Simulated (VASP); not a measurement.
# Mg3Si (Pmm2) in VASP: phonons with PBE

Aim: the phonons of Mg3Si with PBE.

Everything below comes from runs of VASP 6.6.1. Logs are shortened: lines on timing, memory, paths and dates and some standing lists are left out, and cuts for length are marked.

## (1) The structure

The structure is orthorhombic, space group Pmm2 (No. 25). Conventional cell: a = 3.127 Å, b = 4.935 Å, c = 5.196 Å, α = 90.00°, β = 90.00°, γ = 90.00°. Si (site symmetry mm2) is surrounded by 10 Mg at 2.98 to 3.05 Å and 2 Si at 3.13 Å. Mg (site symmetry mm2) has 10 Mg at 2.97 to 3.13 Å and 2 Si at 2.98 Å as nearest neighbours. Around Mg (site symmetry mm2) lie 8 Mg at 2.97 to 3.13 Å and 4 Si at 3.04 Å. Mg (site symmetry mm2) is surrounded by 4 Si at 3.02 to 3.05 Å and 8 Mg at 3.04 to 3.13 Å.

The cell comes from a database or a generator and needn't be the stable form of this composition.

## (2) Phonons, PBE

The input, POSCAR:

```
Mg3Si
1.0
    3.1272510000      0.0000000000      0.0000000000
    0.0000000000      4.9351920000      0.0000000000
    0.0000000000      0.0000000000      5.1963370000
Si Mg
1 3
Direct
    0.5000000000      0.0000000000      0.1643670000
    0.5000000000      0.5000000000      0.8413820000
    0.0000000000      0.5000000000      0.3264760000
    0.0000000000      0.0000000000      0.6677750000
```

The input, INCAR.step1:

```
PREC = Accurate
ENCUT = 600
EDIFF = 1E-8
ISMEAR = -1
SIGMA = 0.05
LREAL = F
LASPH = T
NELM = 100
ALGO = Normal
ISIF = 3
LWAVE = F
LCHARG = F
GGA = PE
IBRION = 2
NSW = 40
EDIFFG = -0.002
KPAR = 2
```

The input, INCAR.step2:

```
PREC = Accurate
ENCUT = 600
EDIFF = 1E-8
ISMEAR = -1
SIGMA = 0.05
LREAL = F
LASPH = T
NELM = 100
ALGO = Normal
ISIF = 2
LWAVE = F
LCHARG = F
GGA = PE
IBRION = 6
NFREE = 2
POTIM = 0.015
NSW = 1
KPAR = 2
```

The input, KPOINTS:

```
regular mesh
0
Gamma
  10 6 6
```

Potentials or basis: VASP PAW PBE potentials, release 64 (Si, Mg).

The run is started by

```sh
> cat potpaw_PBE.64/Si/POTCAR potpaw_PBE.64/Mg/POTCAR > POTCAR
> cp INCAR.step1 INCAR
> mpirun -np 2 vasp_std > vasp.out
> cp CONTCAR POSCAR
> cp INCAR.step2 INCAR
> mpirun -np 2 vasp_std > vasp.out
```

OUTCAR:

```text
PREC = Accurate
   ENCUT = 600
   EDIFF = 1E-8
   ISMEAR = -1
   LREAL = F
   LASPH = T
   NELM = 100
   ISIF = 2
   GGA = PE
   IBRION = 6
   NFREE = 2
   POTIM = 0.015
   NSW = 1

 ion  position               nearest neighbor table
   1  0.500  0.000  0.163-   4 3.01   4 3.01   2 3.02   2 3.02   4 3.03   4 3.03   3 3.06   3 3.06
                             3 3.06   3 3.06
   2  0.500  0.500  0.842-   3 2.96   3 2.96   1 3.02   1 3.02   4 3.07   4 3.07   4 3.07   4 3.07
                             3 3.09   3 3.09
   3  0.000  0.500  0.329-   2 2.96   2 2.96   1 3.06   1 3.06   1 3.06   1 3.06   4 3.07   4 3.07
                             2 3.09   2 3.09
   4  0.000  0.000  0.666-   1 3.01   1 3.01   1 3.03   1 3.03   3 3.07   3 3.07   2 3.07   2 3.07
                             2 3.07   2 3.07

  LATTYP: Found a simple orthorhombic cell.
 ALAT       =     3.0227308807
 B/A-ratio  =     1.6620684787
 C/A-ratio  =     1.7328959236

  Lattice vectors:

 A1 = (   3.0227308807,   0.0000000000,   0.0000000000)
 A2 = (   0.0000000000,   5.0239857164,   0.0000000000)
 A3 = (   0.0000000000,   0.0000000000,   5.2380780215)

Analysis of symmetry for initial positions (statically):
=====================================================================
 Subroutine PRICEL returns:
 Original cell was already a primitive cell.

 Routine SETGRP: Setting up the symmetry group for a
 simple orthorhombic supercell.

 Subroutine GETGRP returns: Found  4 space group operations
 (whereof  4 operations were pure point group operations)
 out of a pool of  8 trial point group operations.

The static configuration has the point symmetry C_2v.

Analysis of symmetry for dynamics (positions and initial velocities):
=====================================================================
 Subroutine PRICEL returns:
 Original cell was already a primitive cell.

 Routine SETGRP: Setting up the symmetry group for a
 simple orthorhombic supercell.

 Subroutine GETGRP returns: Found  4 space group operations
 (whereof  4 operations were pure point group operations)
 out of a pool of  8 trial point group operations.

The dynamic configuration has the point symmetry C_2v.

 Subroutine INISYM returns: Found  4 space group operations
 (whereof  4 operations are pure point group operations),
[... 344 lines left out ...]
  ---------------------------------------------------
  ext. energy  EPLUGINS =         0.00000000
  ---------------------------------------------------
  free energy    TOTEN  =        -9.62906314 eV

  energy without entropy =       -9.62107233  energy(sigma->0) =       -9.62506773

 E-fermi :   4.1897     XC(G=0):  -9.1745

 val. band max:        4.1801220476   @ k =   0.0000   0.3333   0.0000
 cond. band min:       4.1962681798   @ k =   0.5000   0.5000   0.3333
 fundamental gap:      0.0161461322
 Fermi energy:         4.1896533967

 k-point     1 :       0.0000    0.0000    0.0000
  band No.  band energies     occupation
      1      -5.3589      2.00000
      2      -0.0279      2.00000
      3       0.7067      2.00000
      4       0.9682      2.00000
      5       2.2466      2.00000
      6       5.8810      0.00000
      7       6.5058      0.00000
      8       6.9717      0.00000
      9       7.2350      0.00000
[... 265 lines left out ...]
 k-point    24 :       0.5000    0.5000    0.0000
  band No.  band energies     occupation
      1      -1.8369      2.00000
      2       0.2365      2.00000
      3       1.2656      2.00000
      4       2.0223      2.00000
      5       3.9492      1.98382
      6       5.2677      0.00000
      7       6.0345      0.00000
      8       6.4199      0.00000
      9       6.5735      0.00000

 [... further k-points ...]

------------------------ aborting loop because EDIFF is reached ----------------------------------------

  FORCE on cell =-STRESS in cart. coord.  units (eV):
  Direction    XX          YY          ZZ          XY          YZ          ZX
  --------------------------------------------------------------------------------------
  -------------------------------------------------------------------------------------
  Total       -0.0172655      0.0025701      0.0089138      0.0000000      0.0000000      0.0000000
  in kB       -0.3477521      0.0517659      0.1795370      0.0000000      0.0000000      0.0000000
  external PRESSURE =      -0.0388164 kB  Pullay stress =       0.0000000 kB
[... 19 lines left out ...]
  FREE ENERGIE OF THE ION-ELECTRON SYSTEM (eV)
  ---------------------------------------------------
  free  energy   TOTEN  =        -9.6290631400 eV

  energy  without entropy=       -9.6210723292  energy(sigma->0) =       -9.62506773

 INTERNAL STRAIN TENSORS FROM DISPLACED ATOMS
 ============================================

 INTERNAL STRAIN TENSOR FOR ION    1 for displacements in x,y,z  (eV/Angst):
          X           Y           Z          XY          YZ          ZX
  --------------------------------------------------------------------------------
  x     0.00000     0.00000     0.00000     0.00000     0.00000    -0.80713
  y     0.00000     0.00000     0.00000     0.00000    -0.11950     0.00000
  z    -0.28484    -0.05752    -0.40891     0.00000     0.00000     0.00000

 INTERNAL STRAIN TENSOR FOR ION    4 for displacements in x,y,z  (eV/Angst):
          X           Y           Z          XY          YZ          ZX
  --------------------------------------------------------------------------------
  x     0.00000     0.00000     0.00000     0.00000     0.00000     1.40269
  y     0.00000     0.00000     0.00000     0.00000     0.01795     0.00000
  z     1.17558    -0.01940    -0.54381     0.00000     0.00000     0.00000

 Eigenvectors and eigenvalues of the dynamical matrix
 ----------------------------------------------------

   1 f  =    9.064554 THz    56.954274 2PiTHz  302.360984 cm-1    37.487967 meV
             X         Y         Z           dx          dy          dz
      1.511365  0.000000  0.855604    -0.000000   -0.000000   -0.028650
      1.511365  2.511993  4.412347    -0.000000    0.000000    0.692375
      0.000000  2.511993  1.721378     0.000000    0.000000   -0.718701
      0.000000  0.000000  3.486827     0.000000   -0.000000    0.057140
[... 71 lines left out ...]
  12 f/i=    0.000734 THz     0.004610 2PiTHz    0.024475 cm-1     0.003035 meV
             X         Y         Z           dx          dy          dz
      1.511365  0.000000  0.855604    -0.000000    0.000000    0.527429
      1.511365  2.511993  4.412347    -0.000000    0.000000    0.490533
      0.000000  2.511993  1.721378    -0.000000    0.000000    0.490535
      0.000000  0.000000  3.486827    -0.000000    0.000000    0.490481

 ELASTIC MODULI CONTR FROM IONIC RELAXATION (kBar)
 Direction    XX          YY          ZZ          XY          YZ          ZX
 --------------------------------------------------------------------------------
 XX         -16.6495     -1.4060     14.8204      0.0000     -0.0000     -0.0000
 YY          -1.4060     -7.4673     12.3482      0.0000     -0.0000     -0.0000
 ZZ          14.8204     12.3482    -34.8925      0.0000      0.0000      0.0000
 XY           0.0000      0.0000      0.0000      0.0000      0.0000      0.0000
 YZ          -0.0000     -0.0000      0.0000      0.0000   -124.8767      0.0000
 ZX          -0.0000     -0.0000      0.0000      0.0000      0.0000    -51.8787
 --------------------------------------------------------------------------------
```

OUTCAR.step1:

```text
PREC = Accurate
   ENCUT = 600
   EDIFF = 1E-8
   ISMEAR = -1
   LREAL = F
   LASPH = T
   NELM = 100
   ISIF = 3
   GGA = PE
[... 710 lines left out ...]
  -------------------------------------------------------------------------------------
  Total        0.0001741      0.0015451     -0.0014590      0.0000000      0.0000000      0.0000000
  in kB        0.0035075      0.0311207     -0.0293863      0.0000000      0.0000000      0.0000000
  external PRESSURE =       0.0017473 kB  Pullay stress =       0.0000000 kB
[... 19 lines left out ...]
  FREE ENERGIE OF THE ION-ELECTRON SYSTEM (eV)
  ---------------------------------------------------
  free  energy   TOTEN  =        -9.6293124633 eV

  energy  without entropy=       -9.6212940649  energy(sigma->0) =       -9.62530326

 reached required accuracy - stopping structural energy minimisation
```

OSZICAR.step1:

```text
N       E                     dE             d eps       ncg     rms          rms(c)
DAV:   1     0.107211217824E+02    0.10721E+02   -0.37849E+03  1728   0.947E+02
DAV:   2    -0.910014832571E+01   -0.19821E+02   -0.19361E+02  2200   0.880E+01
DAV:   3    -0.980112417882E+01   -0.70098E+00   -0.68006E+00  2284   0.161E+01
DAV:   4    -0.980939380421E+01   -0.82696E-02   -0.82622E-02  2286   0.165E+00
[... 164 lines left out ...]
DAV:   2    -0.962931254814E+01   -0.44789E-07   -0.22029E-06  2090   0.108E-02    0.896E-04
DAV:   3    -0.962931249357E+01    0.54578E-07   -0.10801E-07  2097   0.191E-03    0.345E-04
DAV:   4    -0.962931247437E+01    0.19194E-07   -0.12684E-08  1166   0.717E-04    0.154E-04
DAV:   5    -0.962931246424E+01    0.10127E-07   -0.17374E-09   897   0.284E-04    0.565E-05
DAV:   6    -0.962931246327E+01    0.97168E-09   -0.25354E-10   888   0.121E-04
  20 F= -.96293125E+01 E0= -.96253033E+01  d E =-.112134E-05
```

Wall time 10 min (2 MPI ranks of AMD EPYC 9R45 (Zen 5), shared host); peak memory 0.43 GiB.

What came out:

```yaml
Relaxed_volume: 19.89 Å³/atom
Relaxed_cell: a = 3.023 Å, b = 5.024 Å, c = 5.238 Å, α = 90.00°, β = 90.00°, γ = 90.00°
Space_group_after_relaxing_to_0.05_Å: Pmm2 (No. 25)
Highest_phonon_frequency_at_Γ_LO-TO_splitting_left_out: 302 cm⁻¹
```

The path:
```tsv
step	energy change (eV)	largest force (eV/Å)	pressure (GPa)	volume (Å³)
1	0.0000	0.0501	-0.24	80.20
2	-0.0176	0.0206	-0.12	79.83
3	-0.0111	0.0950	0.58	78.64
4	-0.0282	0.0362	0.09	79.38
5	-0.0285	0.0455	0.15	79.28
6	-0.0299	0.0284	0.02	79.51
7	-0.0302	0.0263	-0.06	79.64
8	-0.0305	0.0191	0.00	79.55
9	-0.0305	0.0193	0.01	79.53
10	-0.0305	0.0131	0.00	79.55
11	-0.0305	0.0187	-0.03	79.60
12	-0.0306	0.0158	-0.03	79.59
13	-0.0306	0.0126	0.00	79.54
14	-0.0306	0.0102	0.02	79.51
15	-0.0306	0.0039	0.00	79.55
16	-0.0306	0.0034	-0.01	79.56
17	-0.0306	0.0035	-0.01	79.56
18	-0.0306	0.0024	0.00	79.54
19	-0.0306	0.0024	0.00	79.54
20	-0.0306	0.0009	0.00	79.55
```

Final structure:
```
Si Mg
1.0
     3.02273    0.00000    0.00000
     0.00000    5.02399    0.00000
     0.00000    0.00000    5.23808
Si Mg
1 3
Direct
  0.50000 0.00000 0.16334
  0.50000 0.50000 0.84236
  0.00000 0.50000 0.32863
  0.00000 0.00000 0.66567
```

Phonon frequencies in cm⁻¹ (negative: imaginary):
```tsv
q point	frequencies
(0.000, 0.000, 0.000)	0 0 0 107 122 129 132 164 190 200 271 302
```
